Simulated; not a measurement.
## What a change of settings does to a run on RbBiS2

Structure from Materials Project entry mp-30041 (possibly hypothetical), not relaxed further.

First run: DFT, PBEsol, all-electron PAW with datasets made for the crystal, scalar-relativistic.

Command: `dft run input.yaml --threads 1 --pin off --max-ram 4096MiB --backend cpu --events-out ev --progress --plain --runs-dir out` The run took 20 s on 1 thread of Intel(R) Xeon(R) 6975P-C (Granite Rapids), with other jobs on the host.

```yaml
crystal:
  lattice:
    - [2.0777462497, 1.1995873566, 7.7138507883]
    - [-2.0777462497, 1.1995873566, 7.7138507883]
    - [0.0, -2.3991747131, 7.7138507883]
  atoms:
    - { symbol: Rb, position: [0.5, 0.5, 0.5] }
    - { symbol: Bi, position: [0.0, 0.0, 0.0] }
    - { symbol: S, position: [0.73384964, 0.73384964, 0.73384964] }
    - { symbol: S, position: [0.26615036, 0.26615036, 0.26615036] }
kpoints:
  mp_grid: { grid: [8, 8, 8] }
  band_path:
    path:
      - [0.0, 0.0, 0.0]
      - [0.5, 0.5, 0.5]
      - [0.8172109207, 0.1827890793, 0.5]
      - [0.5, -0.1827890793, 0.1827890793]
      - [0.5, 0.0, 0.0]
      - [0.0, 0.0, 0.0]
      - [0.3413945397, -0.3413945397, 0.0]
      - [0.6586054603, 0.0, 0.3413945397]
      - [0.5, 0.0, 0.5]
    npoints: 8
scf:
  occupations: { method: fermi_dirac, width: 0.03 }
hamiltonian:
  xc: pbesol
  pseudopotentials: { kind: all_electron, datasets: crystal }
output:
  forces: true
  stress: true
  eigenvalues: true
  efg: { contact_densities: true }
```

Result: converged; pressure -1.19 GPa; largest force 0.031 eV/Å; gap on the k mesh 1.29 eV; 9 SCF iterations.

No spin–orbit coupling, which matters for the heavy atoms here.

The input is then changed:

```diff
@@ -25,7 +25,9 @@
 scf:
   occupations: { method: fermi_dirac, width: 0.03 }
+  mixing: { algorithm: broyden, beta: 0.05, ndim: 2 }
 hamiltonian:
   xc: pbesol
   pseudopotentials: { kind: all_electron, datasets: crystal }
+  dispersion: d4
 output:
   forces: true
```

**Question.** Predict the outcome of the changed run.

**Answer.** It converged; pressure -2.02 GPa; largest force 0.030 eV/Å; gap on the k mesh 1.29 eV; 26 SCF iterations.
